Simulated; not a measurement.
## MnIr under changes of volume

One of the cells (13.535 Å³/atom); the others are scaled copies at fixed shape and fractional positions:

```
CELL_PARAMETERS angstrom
2.72590 0.00000 0.00000
0.00000 2.72590 0.00000
0.00000 0.00000 3.64300
ATOMIC_POSITIONS crystal
Ir 0.00000 0.00000 0.00000
Mn 0.50000 0.50000 0.50000
```

| Property | Result |
| --- | --- |
| Program | unnamed code |
| Functional | PBE0 |
| Potentials or basis | built-in PAW |
| Cutoff | 420 eV (not typed: the program's choice for these potentials) |
| k mesh | 6 × 6 × 4 |
| Occupations | fermi-dirac, width 0.05 eV |
| Spin | collinear spin, ferromagnetic start |
| Starting moments | [0.6, 4.0] μB |

```csv
volume (Å³/atom),energy over the lowest point (meV/atom),pressure (GPa),moment (μB per cell)
12.723,?,?,?
12.993,110.21,25.1,3.64
13.264,73.13,18.7,3.64
13.535,46.51,12.9,3.64
13.805,25.25,8.9,3.75
14.076,14.29,4.3,3.75
14.347,0.00,1.5,3.89
```

Q: What does the run at 12.723 Å³/atom give?

A: Energy over the lowest point 665.20 meV/atom; pressure 9.9 GPa; moment 1.83 μB per cell.

The energies don't lie on one smooth curve, so no fit is given. The run at 12.723 Å³/atom lies farthest off; its moment of 1.83 μB against 3.64 to 3.89 μB shows that it ended in another magnetic state.

Energies are extrapolated to zero smearing.

Caveats: all runs use coarse meshes; the magnetic or orbital state may not be the lowest; the PAW data sets come from PBE, with cores solved anew for the run's functional, which leaves a small shift of forces and pressure; the thresholds are loose for stress; the starting moments weren't kept (some runs).

Timing: 7 timed runs behind this (PBE0 single point; inputs of 2 atoms) took 1.8 to 3.8 min of wall time each (median 2.4 min), on 2 threads of AMD EPYC (Zen 3). Launch command: `dft run input.yaml --threads 2 --pin off --max-ram 5632MiB --backend cpu --events-out ev --progress --plain --runs-dir out`. The hosts were shared, and the program was a development build.
